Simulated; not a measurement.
Point defect: Cs interstitial in CsBr

Theory: DFT PBE, scalar-relativistic, plane waves, PAW. (420 eV cutoff, 2×2×2 k-mesh, Gaussian smearing of 0.01 eV, collinear spin in charge 0 alone)

Host crystal, relaxed:

```cif
data_structure
_symmetry_space_group_name_H-M 'P 1'
_symmetry_Int_Tables_number 1
_cell_length_a 4.3865
_cell_length_b 4.3865
_cell_length_c 4.3865
_cell_angle_alpha 90.000
_cell_angle_beta 90.000
_cell_angle_gamma 90.000
_cell_volume 84.40
loop_
_atom_site_label
_atom_site_type_symbol
_atom_site_fract_x
_atom_site_fract_y
_atom_site_fract_z
_atom_site_occupancy
Cs1 Cs 0.00000 0.00000 0.00000 1
Br1 Br 0.50000 0.50000 0.50000 1
```

Supercell of 32 atoms, rows in host cell vectors: 2 2 0; 2 0 -2; 0 2 -2. Atoms relax at the host's cell, keeping the symmetry that the supercell leaves at the site. The cell is small, so energies carry finite-size errors of tenths of an eV. The host's Kohn–Sham gap is 4.26 eV. Atoms are taken from and returned to the elements' standard states. Charged cells are corrected for image charges with the computed static dielectric tensor (mean 9.5) and aligned with the host's potential at far atoms (alignment terms reach 0.42 eV; the program doubts the alignment in some charges, where it is up to 0.42 eV). No band-filling term is added, and the Fermi level counts from the host's valence band top.

Spin-orbit coupling is left out, which matters for the bands and energies of heavy elements.

Defect: Cs interstitial set at (0.000, 0.250, 0.500) of the host cell. In charges +1, 0 some atom moved by up to 1.2 Å, so the relaxed defect can differ in kind from the start. Before relaxation its nearest neighbours are 2 Br at 2.45 Å, 2 Cs at 2.45 Å.

```json
{"charge": "+1", "E_f at the valence band top (eV)": "-1.28", "over the neutral state (eV)": "-4.39", "moment (μB)": "0.00", "largest move (Å)": "1.19", "atoms near the site": "none within 3 Å"}
{"charge": "0", "E_f at the valence band top (eV)": "3.11", "over the neutral state (eV)": "0.00", "moment (μB)": "0.75", "largest move (Å)": "1.18", "atoms near the site": "none within 3 Å"}
```

Among the charges computed the stable one is +1 at the valence band top and stays so across the gap. In charge 0 the extra carrier would gain by moving to a band edge of the host, so it isn't bound in the gap. In charge 0 the cell has partly filled bands: a level of the defect may be part filled, the carrier may sit in the host's bands, or levels may cross between the k points, so transitions that involve it are doubtful. Other sites of the defect weren't tried. Fractional moments come from partly filled bands of the small cell.

Time and hardware: 5 of the runs behind this needed 4.6 s to 21 min of wall time each (median 14 s), on 1 to 4 threads of Arm Neoverse V1 or Arm Neoverse V2 (where recorded). For example: PBE single point (32 atoms), 14 s on 4 threads; PBE relaxation (2 runs, 33 atoms), 90 s to 21 min each on 4 threads. Launch command of the longest: `dft run input.yaml --threads 4 --pin off --max-ram 6144MiB --backend cpu --events-out ev --progress --plain --runs-dir out`. This isn't a like-for-like benchmark. Some machines were shared, so the times are rough. The program was a development build.
